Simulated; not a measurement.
**SrFe2As2 (I4/mmm): electronic heat capacity and spin susceptibility from the density of states**

Computed with an electronic-structure code, DFT PBE, scalar-relativistic, plane waves, PAW.

Cutoff 420 eV; k points 10×10×10 on the computed 5-atom cell (Γ-centred); Gaussian smearing, width 0.10 eV; no spin polarisation.

Relaxed cell: I4/mmm, a = 3.963 Å, b = 3.963 Å, c = 11.626 Å, α = 90.00°, β = 90.00°, γ = 90.00°, 5 atoms in the primitive cell. Whether it is the stable form of this composition wasn't checked.

The density of states at the Fermi level is 2.794 states/eV in the cell of 5 atoms (1 formula unit; both spins, tetrahedra on a 15×15×15 mesh).

Question: What Sommerfeld coefficient and Pauli susceptibility does this give?

Answer: Per formula unit N(E_F) = 2.794 states/eV. γ = (π²/3) k_B² N(E_F) N_A = 2.357 mJ/(mol K²) per state/eV, so γ = 6.6 mJ/(mol K²), a mole of formula units. χ_P = μ_B² N(E_F) N_A = 3.23×10⁻⁵ emu/mol per state/eV gives 9.0×10⁻⁵ emu/mol. This is the bare band result: a measured γ of the same phase is as a rule larger by a factor 1 + λ from phonons and spin fluctuations, the spin part of χ is larger by the Stoner factor, and a measured χ also holds orbital and core terms. N(E_F) at one energy is sensitive to the mesh where the density of states has sharp peaks.

Spin polarisation was left out, and a magnetic state may lie lower.

A ferromagnetic start lost its moments in a first run, so spin was left out; other magnetic orders weren't tried.

Timing: a run of the PBE single point behind this (5 atoms in its input) needed 70 s (wall time) on one thread of AMD EPYC 9R45 (Zen 5), with a peak memory of 1.4 GiB. Launch command: `dft run input.yaml --threads 1 --pin off --max-ram 2560MiB --backend cpu --events-out ev --progress --plain --runs-dir out`. The host was shared, so the time is rough. The program was a development build.
